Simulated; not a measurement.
Could TePd exist in this structure?

Plane-wave DFT with scalar-relativistic PAW potentials. The crystal relaxes under PBE to P6_3/mmc with a = 4.215 Å, c = 5.739 Å, 22.08 Å³/atom. No spin polarisation.

```xyz
4
Lattice="4.2153 0.0000 0.0000 -2.1076 3.6505 0.0000 0.0000 0.0000 5.7395" Properties=species:S:1:pos:R:3 pbc="T T T"
Te    0.0000    2.4337    1.4349
Te    2.1076    1.2168    4.3046
Pd    0.0000    0.0000    0.0000
Pd    0.0000    0.0000    2.8697
```

Q: Test it against the elements, against displacements at the zone centre and against strain.

A:
- Energy over the elements: -0.350 eV/atom (PBE, standard states in the same functional, gases uncorrected)
- Optical modes at Γ: all 9 real, 78 to 184 cm⁻¹ (PBEsol, no gap at this level, so no LO-TO term)
- Least eigenvalue of the elastic tensor: 20 GPa (PBEsol, smearing 0.15 eV on a cell relaxed with it; where the run has no gap this value hangs on mesh and smearing)

It passes all three tests. So it is a local minimum against everything tried and bound against the elements. Modes at other wave vectors, other structures and decomposition into other compounds weren't tested here. The modes and the tensor belong to cells relaxed at their own level (21.05 Å³/atom for the tensor), not to the cell shown; modes and shear constants soften as a cell grows, so the larger cell shown may fail a test that the smaller one passes.

Spin-orbit coupling is left out, which matters for the bands of heavy elements.

Run times: 7 timed runs behind this took 1.6 s to 10 min of wall time each (median 10 s), on 1 to 4 threads of Arm Neoverse V1 or Arm Neoverse V2 (where recorded). For example: PBE cell relaxation (4 atoms), 1.8 min on one thread; PBEsol phonon run, 8 min on one thread; PBEsol elastic-constant run (4 atoms), 10 min on one thread. Each time covers all that its run computed. Some hosts were shared with other jobs. The program was a development build.
